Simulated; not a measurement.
Run this with the program through its Python package and show what comes out.

`sr2h6os.xyz`
```text
9
Lattice="0.0 3.81227783 3.81227783 3.81227783 0.0 3.81227783 3.81227783 3.81227783 0.0" Properties=species:S:1:pos:R:3 pbc="T T T"
Sr    5.71841675    5.71841675    5.71841675
Sr    1.90613892    1.90613892    1.90613892
H     3.81227783    3.81227783    5.90024402
H     3.81227783    1.72431164    3.81227783
H     1.72431164    3.81227783    3.81227783
H     3.81227783    3.81227783    1.72431164
H     3.81227783    5.90024402    3.81227783
H     5.90024402    3.81227783    3.81227783
Os    0.00000000    0.00000000    0.00000000
```

Script `run_scf.py`:
```python
'''Ground state of Sr2H6Os at the given structure.'''

from pathlib import Path
import sys
import warnings

import dft as az
import numpy as np
import pandas as pd

warnings.simplefilter('ignore', az.DeckWarning)

structure = az.Crystal.from_extxyz('sr2h6os.xyz')

# the calculation
base = (
    structure.calculation()
    .functional('pbe')
    .kpoints(mesh=(6, 6, 6))
    .occupations('fermi_dirac', width=0.05)
    .pseudopotentials('paw')
    .density()
    .potential()
    .electron_localization_function()
    .output_files(volumetric_format='npy')
    .forces()
    .band_table()
)
try:
    result = base.run(threads=1, backend='cpu')
except az.NonConvergedError as error:
    sys.exit(f'no convergence: {error}')
except az.RefusalError as error:
    sys.exit(f'input refused: {error}')
report = result.report

print('%-22s %14.5f eV' % ('F = E - TS', report['free_energy_ev']))
print('%-22s %14.5f eV' % ('E', report['internal_energy_ev']))
print('%-22s %14.5f eV' % ('Harris-Foulkes', report['harris_foulkes_ev']))
print('%-22s %14.5f eV' % ('Fermi level', report['fermi_energy_ev']))

folder = Path(result.write_results('fields'))
for name in sorted(p.name for p in folder.glob('*.npy')):
    field = np.load(folder / name)
    print(f'{name:16s} {str(field.shape):16s} min {field.min():10.4f}  mean {field.mean():10.4f}  max {field.max():10.4f}')

# forces, one row an atom
table = pd.DataFrame(report['forces_ev_ang'], columns=['fx', 'fy', 'fz'])
table.insert(0, 'atom', [site['symbol'] for site in report['lattice']['sites']])
print(table.round(4).to_string())

print('band  energy (eV)  occupation, at k =', report['kpoints_frac'][0])
for band, (e, occ) in enumerate(zip(report['eigenvalues_ev'][0], report['occupations'][0]), start=1):
    print(f'{band:4d} {e:12.4f} {occ:9.4f}')
```

```console
$ python run_scf.py
F = E - TS               -18573.38892 eV
E                        -18573.38892 eV
Harris-Foulkes           -18573.38892 eV
Fermi level                   8.33137 eV
elf.npy          (40, 40, 40)     min     0.0067  mean     0.3607  max     0.9989
rho.npy          (40, 40, 40)     min     0.0093  mean     0.3790  max     7.9442
v_es.npy         (40, 40, 40)     min  -176.6393  mean     2.5721  max    11.6908
v_tot.npy        (40, 40, 40)     min  -210.0432  mean    -6.8650  max     8.6411
  atom      fx      fy      fz
0   Sr  0.0000  0.0000 -0.0000
1   Sr  0.0000 -0.0000 -0.0000
2    H  0.0000 -0.0000 -0.1079
3    H  0.0000  0.1079  0.0000
4    H  0.1079  0.0000  0.0000
5    H  0.0000 -0.0000  0.1079
6    H  0.0000 -0.1079  0.0000
7    H -0.1079 -0.0000  0.0000
8   Os -0.0000 -0.0000  0.0000
band  energy (eV)  occupation, at k = [0.0, 0.0, 0.0]
   1     -76.7233    2.0000
   2     -36.2253    2.0000
   3     -36.2253    2.0000
   4     -36.2253    2.0000
   5     -26.8291    2.0000
   6     -26.7621    2.0000
   7      -8.9929    2.0000
   8      -8.9929    2.0000
   9      -8.9929    2.0000
  10      -8.7322    2.0000
  11      -8.7322    2.0000
  12      -8.7322    2.0000
  13       0.3017    2.0000
  14       2.9012    2.0000
  15       2.9012    2.0000
  16       4.5619    2.0000
  17       4.5619    2.0000
  18       4.5619    2.0000
  19       7.0295    2.0000
  20       7.0295    2.0000
  21       7.0295    2.0000
  22      11.0669    0.0000
  23      11.1083    0.0000
  24      11.1083    0.0000
  25      14.4169    0.0000
  26      14.4169    0.0000
  27      14.4169    0.0000
  28      14.7244    0.0000
  29      14.7244    0.0000
  30      14.7244    0.0000
```

Reading the output:
- Absolute energies stand on the zero of these potentials, so only differences at equal settings mean something. A total without «per atom» is that of the cell as typed.
- Spin is left out of this run.
- The computed bands are complete only to about 5.7 eV above the Fermi level.
- An absolute Fermi energy rests on an arbitrary zero of the periodic potential and has no direct meaning.
- An opening on this mesh may only mean that it misses a point where bands touch.
- Densities and potentials on the grid are those of the valence electrons, and inside the cores they hang on the potentials used.
- The structure comes from a database of computed cells and needn't be a stable or known phase.
- Gaps and levels are Kohn-Sham values on a finite set of k-points, without spin-orbit coupling.

(Lines on the test bed's own set-up are left out of the output.)

Of two timed runs behind this (inputs of 9 atoms), the shorter took 1.9 s of wall time and the longer 2.5 s, on one thread (processor not recorded). The program was a development build.
